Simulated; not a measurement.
## HgS under changes of volume

One of the cells (25.047 Å³/atom); the others are scaled copies at fixed shape and fractional positions:

```
Hg S
1.0
     0.00000    2.92585    2.92585
     2.92585    0.00000    2.92585
     2.92585    2.92585    0.00000
Hg S
1 1
Direct
  0.00000 0.00000 0.00000
  0.75000 0.75000 0.75000
```

Measurements of this composition are mostly on another form, of space group No. 152.

- Program: an electronic-structure code
- Functional: PBE0
- Potentials or basis: built-in PAW
- Cutoff: 420 eV (not typed: the program's choice for these potentials)
- k mesh: 4 × 4 × 4
- Occupations: fermi-dirac, width 0.05 eV
- Spin: no spin polarisation

```csv
volume (Å³/atom),energy over the lowest point (meV/atom),pressure (GPa),gap on the mesh (eV)
23.544,52.02,7.5,1.22
24.045,31.58,5.6,1.19
24.546,16.68,3.9,1.15
25.047,?,?,?
25.548,1.36,1.1,1.09
26.049,0.00,-0.1,1.05
26.550,2.11,-1.2,1.01
```

Task: What does the run at 25.047 Å³/atom give?

Result: Energy over the lowest point 6.83 meV/atom; pressure 2.4 GPa; gap on the mesh 1.12 eV.

Worked out: A Birch-Murnaghan fit of order 3 (a polynomial in V^(-2/3)) to the other rows has its minimum at 25.99 Å³/atom with B0 = V·E''(V) = 60 GPa and B' = 4.7. It gives 6.80 meV/atom at 25.047 Å³/atom, against the run's 6.83, and -dE/dV = 2.4 GPa, against 2.4. A straight line through the other rows of the gap, of slope -1.73 eV per unit of ln V (its deformation potential), gives 1.12 eV, against the run's 1.12.

Energies are extrapolated to zero smearing.

Caveats: all runs use coarse meshes; spin-orbit coupling is left out, which moves the levels of the heavy elements; the PAW data sets come from PBE, with cores solved anew for the run's functional, which leaves a small shift of forces and pressure; the thresholds are loose for stress.

Timing: 7 timed runs behind this (PBE0 single point; inputs of 2 atoms) took 9.4 to 11 s of wall time each (median 10 s), on 2 threads of Arm Neoverse V1. Launch command: `dft run input.yaml --threads 2 --pin off --max-ram 5632MiB --backend cpu --events-out ev --progress --plain --runs-dir out`. The hosts were shared with other jobs. The program was a development build.
